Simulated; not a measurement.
Computed with an electronic-structure code, DFT PBE, scalar-relativistic, plane waves, PAW. Settings: cutoff 420 eV, Γ-centred meshes spaced at most about 0.3 Å⁻¹, and about 0.25 Å⁻¹ or finer for metals (2π included), Gaussian smearing. No spin polarisation.

Temperature and zero-point effects are left out.

Question: Which of these relaxed structures of Ga3Pt2 is the lowest in energy?
A.

```cif
data_structure
_symmetry_space_group_name_H-M 'P4/mmm'
_symmetry_Int_Tables_number 123
_cell_length_a 5.0121
_cell_length_b 5.0121
_cell_length_c 4.8750
_cell_angle_alpha 90.000
_cell_angle_beta 90.000
_cell_angle_gamma 90.000
_cell_volume 122.46
loop_
_atom_site_label
_atom_site_type_symbol
_atom_site_symmetry_multiplicity
_atom_site_Wyckoff_symbol
_atom_site_fract_x
_atom_site_fract_y
_atom_site_fract_z
_atom_site_occupancy
Ga1 Ga 1 c 0.50000 0.50000 0.00000 1
Ga2 Ga 2 e 0.00000 0.50000 0.50000 1
Pt1 Pt 1 d 0.50000 0.50000 0.50000 1
Pt2 Pt 1 b 0.00000 0.00000 0.50000 1
```

B.

```cif
data_structure
_symmetry_space_group_name_H-M 'P-3m1'
_symmetry_Int_Tables_number 164
_cell_length_a 4.2996
_cell_length_b 4.2996
_cell_length_c 5.3086
_cell_angle_alpha 90.000
_cell_angle_beta 90.000
_cell_angle_gamma 120.000
_cell_volume 84.99
loop_
_atom_site_label
_atom_site_type_symbol
_atom_site_symmetry_multiplicity
_atom_site_Wyckoff_symbol
_atom_site_fract_x
_atom_site_fract_y
_atom_site_fract_z
_atom_site_occupancy
Ga1 Ga 1 a 0.00000 0.00000 0.00000 1
Ga2 Ga 2 d 0.33333 0.66667 0.64365 1
Pt1 Pt 2 d 0.33333 0.66667 0.16509 1
```

C.

```cif
data_structure
_symmetry_space_group_name_H-M 'P6/mmm'
_symmetry_Int_Tables_number 191
_cell_length_a 4.6961
_cell_length_b 4.6961
_cell_length_c 5.0691
_cell_angle_alpha 90.000
_cell_angle_beta 90.000
_cell_angle_gamma 120.000
_cell_volume 96.81
loop_
_atom_site_label
_atom_site_type_symbol
_atom_site_symmetry_multiplicity
_atom_site_Wyckoff_symbol
_atom_site_fract_x
_atom_site_fract_y
_atom_site_fract_z
_atom_site_occupancy
Ga1 Ga 1 a 0.00000 0.00000 0.00000 1
Ga2 Ga 2 d 0.33333 0.66667 0.50000 1
Pt1 Pt 2 c 0.33333 0.66667 0.00000 1
```

D.

```cif
data_structure
_symmetry_space_group_name_H-M 'P4mm'
_symmetry_Int_Tables_number 99
_cell_length_a 3.9335
_cell_length_b 3.9335
_cell_length_c 6.4710
_cell_angle_alpha 90.000
_cell_angle_beta 90.000
_cell_angle_gamma 90.000
_cell_volume 100.12
loop_
_atom_site_label
_atom_site_type_symbol
_atom_site_symmetry_multiplicity
_atom_site_Wyckoff_symbol
_atom_site_fract_x
_atom_site_fract_y
_atom_site_fract_z
_atom_site_occupancy
Ga1 Ga 2 c 0.00000 0.50000 0.94227 1
Ga2 Ga 1 b 0.50000 0.50000 0.56025 1
Pt1 Pt 1 a 0.00000 0.00000 0.68588 1
Pt2 Pt 1 b 0.50000 0.50000 0.17790 1
```

Answer: B. The next of these, D, lies 0.34 eV/atom higher. Forms: B P-3m1; D P4mm; C P6/mmm; A P4/mmm. Counting all near atoms (those within 1.25 times the shortest distance at each site; a plus sign parts nearer from farther groups; a slash parts the counts of unlike sites): B has Ga 11/6+6, Pt 11; D has Ga 1+4/8, Pt 5/4+4; C has Ga 5/6, Pt 8; A has Ga 2/4, Pt 4/6. Origin: A, C and D, invented; B, reached from a cell as deposited in COD.

Spin–orbit coupling, which can matter for Pt, is left out. Cells relaxed within their symmetry can be saddle points. Some structure types and database cells were kept out of the candidates from the start, so a known form may be missing.
